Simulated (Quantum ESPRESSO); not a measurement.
FeBiO3 under changes of volume

One of the cells (25.688 Å³/atom); the others are scaled copies at fixed shape and fractional positions:

```xyz
5
Lattice="2.9680 1.7136 4.2089 -2.9680 1.7136 4.2089 0.0000 -3.4272 4.2089" Properties=species:S:1:pos:R:3 pbc="T T T"
Bi    0.0000    0.0000    0.2496
Fe    0.0000    0.0000    3.4657
O     1.1702    1.3860    3.4503
O    -1.7854    0.3205    3.4503
O     0.6152   -1.7064    3.4503
```

Measurements of this composition are mostly on another form, of space group No. 161.

```yaml
Program: Quantum ESPRESSO 7.5
Functional: LDA
Potentials_or_basis: PseudoDojo 0.4.1 SR LDA standard
Cutoff: 1225 eV
Density_cutoff: 4898 eV
k_mesh: 4 × 4 × 4
Occupations: fermi-dirac, width 0.05 eV
Spin: collinear spin, ferromagnetic start
Starting_moments: "[0.0, 3.0, 0.0, 0.0, 0.0] μB"
```

```tsv
volume (Å³/atom)	energy over the lowest point (meV/atom)	pressure (GPa)	moment (μB per cell)
24.146	0.00	-0.5	4.41
24.660	3.55	-1.9	4.51
25.174	11.30	-3.2	4.60
25.688	22.87	-4.3	4.68
26.201	37.90	-5.3	4.74
26.715	56.06	-6.2	4.79
27.229	?	?	?
```

Question: What does the run at 27.229 Å³/atom give?

Answer: Energy over the lowest point 77.06 meV/atom; pressure -7.1 GPa; moment 4.83 μB per cell.

Worked out: A Birch-Murnaghan fit of order 3 (a polynomial in V^(-2/3)) to the other rows has its minimum at 24.01 Å³/atom, just outside them, with B0 = V·E''(V) = 70 GPa and B' = 3.6 at fixed shape and positions, which overstates the stiffness. It gives 77.08 meV/atom at 27.229 Å³/atom, against the run's 77.06, and -dE/dV = -7.0 GPa, against -7.1. A parabola through the other rows of the moment, of slope 0.0586 μB per Å³/atom there, extrapolates to 4.83 μB, against the run's 4.83.

Energies are extrapolated to zero smearing.

Caveats: a cell with one magnetic atom can't hold antiferromagnetic order, which such compounds often take.

Run times: 7 timed runs behind this (LDA single point; inputs of 5 atoms) needed 80 to 86 s of wall time each (median 83 s), on 2 MPI ranks of AMD EPYC 9R45 (Zen 5). Launch command: `OMP_NUM_THREADS=1 mpirun -n 2 pw.x -nk 2 -in pw.in > pw.out`. The hosts were shared, so the times are rough.
